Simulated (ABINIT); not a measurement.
LaSb:

```xyz
2
Lattice="0.0000 3.2450 3.2450 3.2450 0.0000 3.2450 3.2450 3.2450 0.0000" Properties=species:S:1:pos:R:3 pbc="T T T"
La    0.0000    0.0000    0.0000
Sb    3.2450    3.2450    3.2450
```

Program: ABINIT 10.8.3 (patched build). Alike in all runs: no spin polarisation; cell as given; smearing fermi-dirac 0.05 eV. Hardware: 1 thread of Arm Neoverse V2, on a shared host.

Question: Order these runs on this cell by their wall time, lowest first.
A. task single point; level r2SCAN; potentials or basis JTH PAW PBE v2.0; k mesh 3 × 3 × 3; cutoff (eV) 816; fine-grid cutoff 1414.99 eV; mesh quality coarse
B. task band structure; level revPBE; potentials or basis JTH PAW PBE v2.0; k mesh 7 × 7 × 7; cutoff (eV) 680; fine-grid cutoff 1278.94 eV; mesh quality not flagged
C. task single point; level LDA; potentials or basis JTH PAW LDA v2.0; k mesh 3 × 3 × 3; cutoff (eV) 680; fine-grid cutoff 1278.94 eV; mesh quality coarse

Answer: C (12 s), A (61 s), B (320 s).

Caveats: some runs use coarse meshes.
